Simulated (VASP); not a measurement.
# BaO (Fm-3m) in VASP: notebook, part 2 of 2

VASP 6.6.1. The steps go on from the part before.

### Step 4. Single point, LDA

INCAR reads:

```
SYSTEM = BaO
PREC = Accurate
ENCUT = 520
EDIFF = 1E-7
ISMEAR = 0
SIGMA = 0.1
LREAL = .FALSE.
LASPH = .TRUE.
NELM = 80
ALGO = Normal
ISIF = 2
LWAVE = .FALSE.
LCHARG = .FALSE.
```

KPOINTS reads:

```
regular mesh
0
G
  8 8 8
  0 0 0
```

POSCAR reads:

```
BaO
1.0
    0.0000000000      2.7500000000      2.7500000000
    2.7500000000      0.0000000000      2.7500000000
    2.7500000000      2.7500000000      0.0000000000
Ba O
1 1
Cartesian
    0.0000000000      0.0000000000      0.0000000000
    2.7500000000      2.7500000000      2.7500000000
```

Potentials or basis: VASP PAW LDA potentials, release 54 (Ba_sv, O).

Run with:

```console
$ cat potpaw_LDA.54/Ba_sv/POTCAR potpaw_LDA.54/O/POTCAR > POTCAR
$ mpirun -np 1 vasp_std > vasp.out
```

OUTCAR:

```text
SYSTEM = BaO
   PREC = Accurate
   ENCUT = 520
   EDIFF = 1E-7
   ISMEAR = 0
   LREAL = .FALSE.
   LASPH = .TRUE.
   NELM = 80
   ISIF = 2

 ion  position               nearest neighbor table
   1  0.000  0.000  0.000-   2 2.75   2 2.75   2 2.75   2 2.75   2 2.75   2 2.75
   2  0.500  0.500  0.500-   1 2.75   1 2.75   1 2.75   1 2.75   1 2.75   1 2.75

  LATTYP: Found a face centered cubic cell.
 ALAT       =     5.5000000000

  Lattice vectors:

 A1 = (   0.0000000000,   2.7500000000,   2.7500000000)
 A2 = (   2.7500000000,   0.0000000000,   2.7500000000)
 A3 = (   2.7500000000,   2.7500000000,   0.0000000000)

[... 540 lines left out ...]
     11       9.6015      0.00000
     12       9.6266      0.00000

 [... further k-points ...]
[... 5 lines left out ...]
  --------------------------------------------------------------------------------------
  -------------------------------------------------------------------------------------
  Total       -0.2317943     -0.2317943     -0.2317943      0.0000000     -0.0000000      0.0000000
  in kB       -8.9286401     -8.9286401     -8.9286401      0.0000000     -0.0000000      0.0000000
  external PRESSURE =      -8.9286401 kB  Pullay stress =       0.0000000 kB

 VOLUME and BASIS-vectors are now :
 -----------------------------------------------------------------------------
  energy-cutoff  :      520.00
  volume of cell :       41.59
      direct lattice vectors                 reciprocal lattice vectors
     0.000000000  2.750000000  2.750000000    -0.181818182  0.181818182  0.181818182
     2.750000000  0.000000000  2.750000000     0.181818182 -0.181818182  0.181818182
     2.750000000  2.750000000  0.000000000     0.181818182  0.181818182 -0.181818182

 POSITION                                       TOTAL-FORCE (eV/Angst)
 -----------------------------------------------------------------------------------
      0.00000      0.00000      0.00000         0.000000     -0.000000     -0.000000
      2.75000      2.75000      2.75000        -0.000000      0.000000      0.000000
 -----------------------------------------------------------------------------------
    total drift:                                0.000000      0.000000      0.000000

  FREE ENERGIE OF THE ION-ELECTRON SYSTEM (eV)
  ---------------------------------------------------
  free  energy   TOTEN  =       -13.1096714961 eV

  energy  without entropy=      -13.1096714961  energy(sigma->0) =      -13.10967150
```

OSZICAR:

```text
N       E                     dE             d eps       ncg     rms          rms(c)
DAV:   1     0.879093454458E+02    0.87909E+02   -0.81960E+03   696   0.124E+03
DAV:   2    -0.111165431873E+02   -0.99026E+02   -0.89401E+02  1024   0.231E+02
DAV:   3    -0.156188093935E+02   -0.45023E+01   -0.44505E+01   904   0.517E+01
DAV:   4    -0.156863435135E+02   -0.67534E-01   -0.67492E-01   876   0.643E+00
DAV:   5    -0.156879068195E+02   -0.15633E-02   -0.15631E-02   904   0.805E-01    0.948E+00
DAV:   6    -0.134100072858E+02    0.22779E+01   -0.13041E+01   804   0.272E+01    0.664E+00
DAV:   7    -0.131651436777E+02    0.24486E+00   -0.11125E+00   800   0.870E+00    0.225E+00
DAV:   8    -0.131091116152E+02    0.56032E-01   -0.10877E-01   784   0.333E+00    0.547E-01
DAV:   9    -0.131095665877E+02   -0.45497E-03   -0.57894E-03   944   0.619E-01    0.186E-01
DAV:  10    -0.131097447042E+02   -0.17812E-03   -0.11447E-03   804   0.314E-01    0.493E-02
DAV:  11    -0.131096710124E+02    0.73692E-04   -0.19742E-04   832   0.131E-01    0.101E-02
DAV:  12    -0.131096733980E+02   -0.23856E-05   -0.15727E-05   820   0.348E-02    0.772E-03
DAV:  13    -0.131096715254E+02    0.18726E-05   -0.69538E-06   872   0.212E-02    0.250E-03
DAV:  14    -0.131096714961E+02    0.29343E-07   -0.39122E-07   768   0.601E-03
   1 F= -.13109671E+02 E0= -.13109671E+02  d E =-.777191E-12
```

stdout:

```text
POSCAR found type information on POSCAR BaO
 POSCAR found :  2 types and       2 ions
 scaLAPACK will be used
 LDA part: xc-table for (Slater(with rela. corr.)+CA(PZ))
 , standard interpolation
 POSCAR, INCAR and KPOINTS ok, starting setup
 FFT: planning ... GRIDC
 FFT: planning ... GRID_SOFT
 FFT: planning ... GRID
 WAVECAR not read
 entering main loop
```

It took 24 s on 1 thread of Intel Xeon Platinum 8559C (Emerald Rapids), shared host; peak memory 0.15 GiB.

What came out:

- Free energy: -13.1097 eV
- Pressure: -0.9 GPa
- Band gap on the k mesh: 1.75 eV, direct

Levels at points of the mesh, in eV from the valence-band top:
| k point | band 5 | band 6 | band 7 | band 8 | band 9 | band 10 | band 11 | band 12 |
| --- | --- | --- | --- | --- | --- | --- | --- | --- |
| (0.00, 0.00, 0.00) | -10.23 | -0.42 | -0.42 | -0.42 | 3.41 | 4.58 | 4.58 | 4.58 |
| (0.50, 0.00, 0.00) | -10.35 | -2.17 | -1.62 | -1.62 | 4.84 | 7.19 | 7.19 | 8.07 |
| (0.50, 0.50, 0.00) | -10.87 | -0.20 | -0.20 | 0.00 | 1.75 | 6.02 | 9.01 | 9.28 |

Caveat: spin-orbit coupling is left out, which moves the levels of the heavy elements.

### Step 5. Single point, LDA

run.py reads:

```python
from ase.calculators.vasp import Vasp
from ase.dft.bandgap import bandgap
from ase.io import read

atoms = read('BaO.cif')
calc = Vasp(
    directory='calc',
    xc='lda',
    pp='LDA',
    setups='recommended',
    pp_version='54',
    prec='Accurate',
    encut=520,
    ediff=1e-06,
    ismear=0,
    sigma=0.1,
    lreal=False,
    lasph=True,
    nelm=100,
    algo='Normal',
    isif=2,
    lwave=False,
    lcharg=False,
    kpts=[8, 8, 8],
    gamma=True,
    nbands=15,
)
atoms.calc = calc

print('energy (eV):', atoms.get_potential_energy())
print('free energy (eV):', atoms.get_potential_energy(force_consistent=True))
print('forces (eV/A):')
print(atoms.get_forces())
print('stress (eV/A^3, Voigt):', atoms.get_stress())
print('Fermi level (eV):', calc.get_fermi_level())
gap, top, bottom = bandgap(calc)
print('band gap (eV):', gap, 'from (spin, k, band)', top, 'to', bottom)
```

BaO.cif reads:

```cif
data_BaO
_cell_length_a 3.88908730
_cell_length_b 3.88908730
_cell_length_c 3.88908730
_cell_angle_alpha 60.00000000
_cell_angle_beta 60.00000000
_cell_angle_gamma 60.00000000
_space_group_name_H-M_alt 'P1'
_space_group_name_Hall 'P 1'
_space_group_IT_number 1
loop_
_space_group_symop_operation_xyz
'x,y,z'
loop_
_atom_site_label
_atom_site_type_symbol
_atom_site_symmetry_multiplicity
_atom_site_Wyckoff_symbol
_atom_site_fract_x
_atom_site_fract_y
_atom_site_fract_z
_atom_site_occupancy
Ba1 Ba 1 a 0.0000000000 0.0000000000 0.0000000000 1
O1 O 1 a 0.5000000000 0.5000000000 0.5000000000 1
```

Run with:

```console
$ python run.py
```

It took 27 s on 1 thread of Intel Xeon Platinum 8559C (Emerald Rapids), shared host; peak memory 0.15 GiB.

The run converged. Its results:

```yaml
Free_energy: -13.1097 eV
Pressure: -0.9 GPa
Band_gap_on_the_k_mesh: 1.75 eV, direct
```

Levels at points of the mesh, in eV from the valence-band top:
```tsv
k point	band 4	band 5	band 6	band 7	band 8	band 9	band 10	band 11	band 12	band 13
(0.00, 0.00, 0.00)	-10.23	-10.23	-0.42	-0.42	-0.42	3.41	4.58	4.58	4.58	6.95
(0.50, 0.00, 0.00)	-10.35	-10.35	-2.17	-1.62	-1.62	4.84	7.19	7.19	8.07	10.71
(0.50, 0.50, 0.00)	-10.87	-10.87	-0.20	-0.20	0.00	1.75	6.02	9.01	9.28	9.94
```

Caveat: spin-orbit coupling is left out, which moves the levels of the heavy elements.

### Step 6. The reference run

An earlier run on the cell as given: functional PBE; potentials or basis VASP PAW PBE potentials, release 64 (Ba_sv, O); cutoff 520 eV; k mesh 8 × 8 × 8; occupations fermi-dirac, width 0.05 eV; no spin polarisation.

* Pressure: 4.9 GPa
* Band gap on the k mesh: 1.90 eV, direct

### Step 7. Overview

```csv
level,potentials or basis,spin,k mesh,cutoff (eV),smearing,ladder,grid for exact exchange (PRECFOCK),screening parameter,gap on the mesh (eV),pressure (GPa)
PBE,"VASP PAW PBE potentials, release 64 (Ba_sv_GW, O_GW)",off,5 × 5 × 5,450,gaussian 0.02 eV,-,-,-,2.23,-
HSE06,"VASP PAW PBE potentials, release 64 (Ba_sv, O)","SOC, no magnetisation",6 × 6 × 6,520,gaussian 0.02 eV,free,Fast,0.2 1/A,-,3.1
LDA,"VASP PAW LDA potentials, release 54 (Ba_sv, O)",off,8 × 8 × 8,520,gaussian 0.1 eV,-,-,-,1.75,-0.9
PBE,"VASP PAW PBE potentials, release 64 (Ba_sv, O)",off,8 × 8 × 8,520,fermi-dirac 0.05 eV,-,-,-,1.90,4.9
```

Alike in all rows: task single point; cell as given.

Caveats: spin-orbit coupling is left out, which moves the levels of the heavy elements (some runs); the cutoff is under 1.25 times the usual one of these potentials, so pressure, stress and relaxed cells hold a basis-set (Pulay) error (some runs); an odd mesh through Γ misses points on the zone boundary, where band edges often lie (some runs); the PAW data sets were made with another functional, which shifts forces and pressure a little (some runs).

Total energies depend on the potentials used, so only differences within one code and one set of settings carry meaning.
